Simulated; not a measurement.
## Electric field gradients in Al₃Cu

Method: DFT PBE, scalar-relativistic, plane waves, PAW. Cutoff 420 eV, 16×16×6 k-points (Γ-centred), Fermi-Dirac smearing of 0.15 eV. No spin polarisation.

Relaxed structure:
```
CELL_PARAMETERS angstrom
2.80960 0.00000 0.00000
0.00000 2.80960 0.00000
0.00000 0.00000 7.64462
ATOMIC_POSITIONS crystal
Al 0.00000 0.00000 0.50000
Al 0.50000 0.50000 0.22347
Al 0.50000 0.50000 0.77653
Cu 0.00000 0.00000 0.00000
```

In a metal these results depend on the k mesh and the smearing.

Give V_zz (10²¹ V/m²) and the asymmetry η at each distinct site.

Results:

```json
{"atom": "Al (atom 1)", "V_zz": "0.545", "η": "0.00"}
{"atom": "Al (atom 2)", "V_zz": "0.021", "η": "0.00"}
{"atom": "Cu (atom 4)", "V_zz": "0.176", "η": "0.00"}
```

Whether Al3Cu exists in this form wasn't checked.

Cost: 1 run of about 0.083 core-minutes, on Intel Xeon 6975P-C (Granite Rapids) (shared hosts).